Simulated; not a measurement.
# How GaN makes room for isovalent impurities on Ga

Calculated with a plane-wave PAW code (scalar-relativistic, PAW set soft_2), PBEsol, not measured. One Ga atom in a supercell of 36 atoms is replaced by an element of the same valence, at the host's cell, and the atoms relax from the perfect sites. The crystal:

```yaml
crystal:
  lattice:
    - [3.18280, 0.00000, 0.00000]
    - [-1.59140, 2.75639, 0.00000]
    - [0.00000, 0.00000, 5.18520]
  atoms:
    - { symbol: Ga, position: [0.66667, 0.33333, 0.49917] }
    - { symbol: Ga, position: [0.33333, 0.66667, 0.99917] }
    - { symbol: N, position: [0.66667, 0.33333, 0.87583] }
    - { symbol: N, position: [0.33333, 0.66667, 0.37583] }
```

r is the ionic radius for 6-fold coordination (Shannon 1976; Ga: 0.62 Å), d the mean distance to the 4 N around the site (1.95 Å in the host), and E the energy that the cell gains by relaxing. Runs that failed or are kept aside for tests aren't shown.

```csv
impurity,r (Å),d (Å),E (eV)
Al,0.535,1.90,0.08
Sc,0.745,2.05,0.45
In,0.80,2.10,1.06
Lu,0.861,2.12,1.44
Y,0.90,?,?
Gd,0.938,2.18,2.73
Bi,1.03,2.26,3.62
La,1.032,2.27,5.32
```

Question: What bond length does the trend give for Y, and what did the calculation find?

Answer: A straight line d = a + b r through the 7 complete rows: the means are r = 0.849 and d = 2.126 Å; the sum of (r − mean)² is 0.1861 and that of (r − mean)(d − mean) is 0.1355, so b = 0.73 and a = 1.51 Å. The rows lie within 0.01 Å of it. For Y the line gives 2.16 Å; the calculation gave 2.16 Å. At the radius of Ga itself the line gives 1.96 Å, against 1.95 Å in the host. The bonds take up about 73 % of the difference in radius; the lattice around the impurity holds them back.

Question: Does the gain follow the square of the size difference?

Answer: An elastic picture has E grow as (r − r(Ga))². The best factor is 26.6 eV/Å², which follows the rows (R² = 0.93; worst Bi, 4.47 against 3.62 eV) and gives 2.08 eV for Y; the calculation gave 2.35 eV.

Caveats: Gd without a U keeps its half-filled shell, but its 4f levels lie too near the Fermi level; atoms kept the symmetry of the start, so a distorted state could lie lower; open f or d shells may hold a state above the lowest; small supercell, so strains of neighbouring images add up.

Cost: 14 of the runs behind this (inputs of 4 to 36 atoms) took 1.6 to 65 s of wall time each (median 21 s), on 8 threads of Arm Neoverse V1 or Arm Neoverse V2. Of these: PBEsol cell relaxation (2 runs, 4 atoms), 2.7 to 4.1 s each; PBEsol single point (2 runs, 36 atoms), 4 to 5.1 s each; PBEsol relaxation (8 runs, 36 atoms), 21 to 65 s each. Launch command: `dft run input.yaml --threads 8 --pin off --max-ram 16384MiB --backend cpu --events-out ev --progress --plain --runs-dir out`. Each time covers all that its run computed. The machines were shared, and the program was a development build.
